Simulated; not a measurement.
## NaMgAs, a database entry at a rescaled volume

```yaml
crystal:
  lattice:
    - [4.48896, 0.00000, 0.00000]
    - [0.00000, 4.48896, 0.00000]
    - [0.00000, 0.00000, 7.24608]
  atoms:
    - { symbol: Mg, position: [0.00000, 0.00000, 0.00000] }
    - { symbol: Mg, position: [0.50000, 0.50000, 0.00000] }
    - { symbol: Na, position: [0.50000, 0.00000, 0.65390] }
    - { symbol: Na, position: [0.00000, 0.50000, 0.34610] }
    - { symbol: As, position: [0.50000, 0.00000, 0.22340] }
    - { symbol: As, position: [0.00000, 0.50000, 0.77660] }
```

Level: PBE, no spin polarisation; 420 eV; 6×6×4 Γ-centred mesh; fermi-dirac occupations (width 0.1 eV); the program, fixed geometry.

Contacts: Mg–As at 2.77 Å: least valence density 0.17 e/Å³ and ELF 0.14 there, a closed-shell (ionic or weak) contact. Na–As at 3.12 Å: least valence density 0.07 e/Å³ and ELF 0.03 there, a closed-shell (ionic or weak) contact. Mg–Mg at 3.17 Å: least valence density 0.10 e/Å³ and ELF 0.34 there. These are pseudo-fields; inside the PAW spheres they differ from the all-electron ones.
Band edges: Within 0.7 eV of the edges, the states project mainly on As p (95 %) below the gap and on Na s (44 %) and As s (22 %) above it.
Stress: The pressure is -1.7 GPa (compression positive), so with the atoms held at these fractions the cell would first shrink.
Charges: Bader charges in e: Na +0.81, Mg +1.48, As -2.30. In the mean Mg gives up most and As takes most.
Electronic structure: The gap is 0.85 eV, direct at the points sampled.
Formation energy: -0.63 eV an atom against the elements' usual phases (free molecules for gases, crystals otherwise, with no correction for O₂ or N₂), so it is bound against them; other compounds may still compete. Relaxing would lower it.
Forces: The largest is on As5 (and as large on other atoms): 0.39 eV/Å, components (0.00, 0.00, -0.39). It makes 54° with the line to a nearest neighbour, Mg1 at 2.77 Å.

Origin: a database entry at a rescaled volume.

The run behind this (6 atoms in its input) took 47 s on one thread (processor not recorded). The program was a development build.
